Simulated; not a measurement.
## ZrO2 with Te replacing O: what each run costs

ZrO2 with Te replacing O, neutral cell. Cell: 48 atoms, space group P1, a = 8.927 Å, b = 8.927 Å, c = 8.927 Å, α = 107.42°, β = 110.71°, γ = 110.30°.

All runs are DFT with the program on 4 threads of Intel Xeon Platinum 8488C (Sapphire Rapids) (x86_64; 4 cores open to the job, memory cap 8.0 GiB, no GPU), a shared host.

Problem. Rank the runs by wall time, shortest first.
A. single point, PBE, 420 eV, 3×3×3 k-points, smearing 0.01 eV
B. single point at relaxed positions, r2SCAN, 500 eV, 3×3×3 k-points, smearing 0.01 eV
C. relaxation of the ions, PBE, 420 eV, 3×3×3 k-points, smearing 0.01 eV

Solution. A (69 s, 3.5 GiB), B (1.9 min, 5.4 GiB), C (4.8 min, 4.1 GiB).
